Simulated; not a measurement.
**Will Ge and Si mix in Ge?**

These are results of DFT r2SCAN, scalar-relativistic, plane waves, PAW, not measurements. Run with 500 eV cutoff, 10×6×6 k-mesh, Gaussian smearing of 0.10 eV, no spin polarisation.

The relaxed crystal:

```xyz
8
Lattice="-1.9978 -3.4603 0.0000 0.0000 0.0000 -6.6027 5.9935 -3.4603 0.0000" Properties=species:S:1:pos:R:3 pbc="T T T"
Ge    3.9956   -2.3069   -6.1869
Ge    0.0000   -2.3069   -6.1869
Ge    1.9978   -1.1534   -2.8855
Ge    3.9956   -4.6138   -2.8855
Ge    3.9956   -2.3069   -3.7172
Ge    0.0000   -2.3069   -3.7172
Ge    1.9978   -1.1534   -0.4158
Ge    3.9956   -4.6138   -0.4158
```

Si takes some of the 8 Ge sites (atoms counted from 1 above); cell and atoms relax within the symmetry of each ordered start. Mixing energies are taken at zero smearing, per mixed site, over the two end members in this structure (P6_3/mmc (194); 22.82 and 20.16 Å³/atom), which needn't be the usual structure of either.

The lowest cell of each fraction:

```tsv
x(Si)	sites with Si	ΔH (meV/site)
0.125	7	4.7
0.250	3 4	9.4
0.500	1 4 5 7	8.2
0.750	1 3 4 5 7 8	6.0
```

Question: Read these as a regular solution, ΔH = Ω x(1 − x). What Ω does each fraction give, and does one Ω describe them?

Answer:
| x(Si) | x(1 − x) | Ω (meV) | ideal entropy (k_B/site) |
| --- | --- | --- | --- |
| 0.125 | 0.1094 | 43 | 0.377 |
| 0.250 | 0.1875 | 50 | 0.562 |
| 0.500 | 0.2500 | 33 | 0.693 |
| 0.750 | 0.1875 | 32 | 0.562 |

A least-squares fit gives Ω = 38 meV. The values spread by 18 meV, so the parabola is a rough summary: ordered cells differ in their arrangement as well as their fraction, and the curve can be lopsided.

Question: What does that say about mixing at finite temperature?

Answer: Ω > 0 means a miscibility gap at low temperature. With ideal entropy the free energy Ωx(1 − x) + k_BT[x ln x + (1 − x) ln(1 − x)] loses its double well at T_c = Ω/2k_B = 220 K. At 1000 K the spinodal, x(1 − x) = k_BT/2Ω, has no solution, so the solution is stable at all fractions. The end members differ by 4.0 % in mean lattice spacing, so strain energy is a likely large part of Ω. The estimate takes small ordered cells for a random alloy and leaves out vibrations, short-range order, melting and other structures, so it gives a scale, not a phase diagram.

2 further runs of this set didn't finish or converge.

Cost: 6 runs of about 26 core-minutes in all, on Intel Xeon 6975P-C (Granite Rapids) (shared hosts).